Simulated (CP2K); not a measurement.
# Fe under changes of volume

One of the cells (11.435 Å³/atom); the others are scaled copies at fixed shape and fractional positions:

```
CELL_PARAMETERS angstrom
2.76261 0.00000 0.00000
1.39782 2.03790 0.00000
1.36478 0.16566 2.03116
ATOMIC_POSITIONS crystal
Fe 0.00000 0.00000 0.00000
```

| Item | Value |
| --- | --- |
| Program | CP2K 2026.2 |
| Functional | PBEsol |
| Potentials or basis | POTENTIAL_UZH Fe GTH-PBE-q16; TZVP-MOLOPT-PBE-GTH basis |
| Density cutoff | 6803 eV |
| k mesh | 13 × 13 × 13 |
| Occupations | fermi-dirac, width 0.05 eV |
| Spin | collinear spin, ferromagnetic start |
| Starting moments | [3.0] μB |

| volume (Å³/atom) | energy over the lowest point (meV/atom) | pressure (GPa) | moment (μB per cell) |
| --- | --- | --- | --- |
| 10.749 | ? | ? | ? |
| 10.978 | 0.00 | 0.6 | 2.21 |
| 11.207 | 1.97 | -3.1 | 2.27 |
| 11.435 | 8.90 | -6.6 | 2.31 |
| 11.664 | 20.72 | -9.4 | 2.37 |
| 11.893 | 35.36 | -10.7 | 2.47 |

Q: What does the run at 10.749 Å³/atom give?

A: Energy over the lowest point 3.68 meV/atom; pressure 5.0 GPa; moment 2.16 μB per cell.

Worked out: A Birch-Murnaghan fit of order 3 (a polynomial in V^(-2/3)) to the other rows has its minimum at 11.02 Å³/atom with B0 = V·E''(V) = 219 GPa (rough, since the energies scatter) at fixed shape and positions, which overstates the stiffness. It gives 5.00 meV/atom at 10.749 Å³/atom, against the run's 3.68, and -dE/dV = 6.2 GPa, against 5.0. A parabola through the other rows of the moment, of slope 0.0843 μB per Å³/atom there, extrapolates to 2.19 μB, against the run's 2.16.

Energies are extrapolated to zero smearing.

Caveats: the potentials were made for another functional, which shifts forces and pressure; the basis of atomic orbitals isn't converged, which shifts pressures, moduli and gaps.

Cost: 6 timed runs behind this (PBEsol single point) needed 3.5 to 12 min of wall time each (median 4.7 min), on one thread of Arm Neoverse V2. Launch command: `OMP_NUM_THREADS=1 cp2k.psmp -i fe_eos.inp -o fe_eos.out`. The hosts were shared with other jobs.
